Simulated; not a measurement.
## A point defect in WS₂

The calculation used an electronic-structure code, DFT PBE, scalar-relativistic, plane waves, PAW. Settings: 420 eV cutoff, 2×2×2 k-mesh, shifted by half a step, Gaussian smearing of 0.01 eV, collinear spin in charge 0, +2 alone.

Host crystal, relaxed:

```cif
data_structure
_symmetry_space_group_name_H-M 'P 1'
_symmetry_Int_Tables_number 1
_cell_length_a 7.6977
_cell_length_b 7.6977
_cell_length_c 7.6977
_cell_angle_alpha 23.900
_cell_angle_beta 23.900
_cell_angle_gamma 23.900
_cell_volume 65.78
loop_
_atom_site_label
_atom_site_type_symbol
_atom_site_fract_x
_atom_site_fract_y
_atom_site_fract_z
_atom_site_occupancy
W1 W 0.00068 0.00068 0.00068 1
S1 S 0.40407 0.40407 0.40407 1
S2 S 0.26395 0.26395 0.26395 1
```

Supercell of 48 atoms, rows in host cell vectors: 1 1 -3; 1 -3 1; -3 1 1. Atoms relax at the host's cell, keeping the symmetry that the supercell leaves at the site. The cell is small, so energies carry finite-size errors of tenths of an eV. The host's Kohn–Sham gap is 1.64 eV. Atoms are taken from and returned to the elements' standard states. Charged cells are corrected for image charges with the computed static dielectric tensor (mean 8.8) and aligned with the host's potential at far atoms (alignment terms reach 0.63 eV; the program doubts the alignment in some charges, where it is up to 0.63 eV). No band-filling term is added, and the Fermi level counts from the host's valence band top.

Spin-orbit coupling is left out, which matters for the bands and energies of heavy elements.

The defect is an interstitial at (0.812, 0.844, 0.844) of the host cell.

```json
{"charge": "+3", "E_f at the valence band top (eV)": "3.31", "over the neutral state (eV)": "-2.03", "moment (μB)": "0.00", "largest move (Å)": "2.31", "atoms near the site": "3 S at 1.88 Å, 3 W at 2.37 Å"}
{"charge": "+2", "E_f at the valence band top (eV)": "3.47", "over the neutral state (eV)": "-1.86", "moment (μB)": "1.00", "largest move (Å)": "2.16", "atoms near the site": "3 S at 1.87 Å, 3 W at 2.43 Å"}
{"charge": "+1", "E_f at the valence band top (eV)": "3.73", "over the neutral state (eV)": "-1.61", "moment (μB)": "0.00", "largest move (Å)": "2.01", "atoms near the site": "3 S at 1.85 Å, 3 W at 2.49 Å"}
{"charge": "0", "E_f at the valence band top (eV)": "5.34", "over the neutral state (eV)": "0.00", "moment (μB)": "1.00", "largest move (Å)": "0.86", "atoms near the site": "1 S at 2.14 Å, 2 S at 2.15 Å, 2 W at 3.39 Å, 1 W at 3.40 Å"}
```

Among the charges computed the stable one is +3 at the valence band top, changing to +2 at 0.17 eV, changing to +1 at 0.26 eV, changing to 0 at 1.61 eV. Without the alignment that the program doubts, the level (+3/+2) would lie at -0.54 eV, outside the gap, so these runs don't decide whether the defect changes charge there. Without the alignment that the program doubts, the level (+1/0) would lie at 1.79 eV, outside the gap, so these runs don't decide whether the defect changes charge there. Other sites of the defect weren't tried.

**Question.** Which element is it? Judge by the nearest distance in charge 0 and covalent radii.
A. Zr
B. O
C. W
D. B
E. H

**Answer.** D. The nearest neighbour is S at 2.14 Å, and the summed covalent radii with S are 1.89 Å for B, 1.36 Å for H, 1.71 Å for O, 2.67 Å for W, 2.80 Å for Zr, so B fits best. Bonds can miss such sums by a tenth of an ångström or more.

Run times: 7 of the runs behind this took 0.82 s to 2.2 min of wall time each (median 25 s), on 1 to 10 threads of various AMD EPYC and Intel Xeon processors (where recorded). For example: PBE single point (48 atoms), 14 s on 4 threads; PBE relaxation (3 runs, 49 atoms), 51 s to 2.2 min each on 4 threads. Launch command of the longest: `dft run input.yaml --threads 4 --pin off --max-ram 10240MiB --backend cpu --events-out ev --progress --plain --runs-dir out`. The times give a sense of scale, and aren't a controlled comparison. Some machines were shared, so the times are rough. The program was a development build.
